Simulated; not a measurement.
TiAs:

```
As Ti
1.0
     3.65000    0.00000    0.00000
    -1.82500    3.16099    0.00000
     0.00000    0.00000   12.30000
As Ti
4 4
Direct
  0.66667 0.33333 0.25000
  0.33333 0.66667 0.75000
  0.00000 0.00000 0.50000
  0.00000 0.00000 0.00000
  0.66667 0.33333 0.87500
  0.33333 0.66667 0.37500
  0.66667 0.33333 0.62500
  0.33333 0.66667 0.12500
```

Base run:

- Program: an electronic-structure code
- Functional: PBEsol
- Potentials or basis: built-in PAW
- Cutoff: 420 eV (not typed: the program's choice for these potentials)
- k mesh: 8 × 8 × 3
- Occupations: fermi-dirac, width 0.05 eV
- Spin: no spin polarisation
- Hubbard terms: Ti d U = 8 eV

Its results: band gap on the k mesh none (metal or under the smearing width); pressure 10.9 GPa; largest force 0.614 eV/Å.

Problem. The run is repeated on the same cell with these changes: hubbard terms from Ti d U = 8 eV to Ti d U = 2 eV. What comes out?

Solution. Band gap on the k mesh none (metal or under the smearing width); pressure -4.1 GPa; largest force 0.739 eV/Å.

Caveats: U without spin polarisation on a metal has little footing; the PAW data sets come from PBE, with cores solved anew for the run's functional, which leaves a small shift of forces and pressure; the U is typed as a test and isn't derived for this compound.

Timing: of two timed runs behind this (PBEsol+U band structure; inputs of 8 atoms), the shorter took 10 s of wall time and the longer 11 s, on 4 threads of Arm Neoverse V2. Launch command: `dft run input.yaml --threads 4 --pin off --max-ram 11264MiB --backend cpu --events-out ev --progress --plain --runs-dir out`. The hosts were shared with other jobs. The program was a development build.
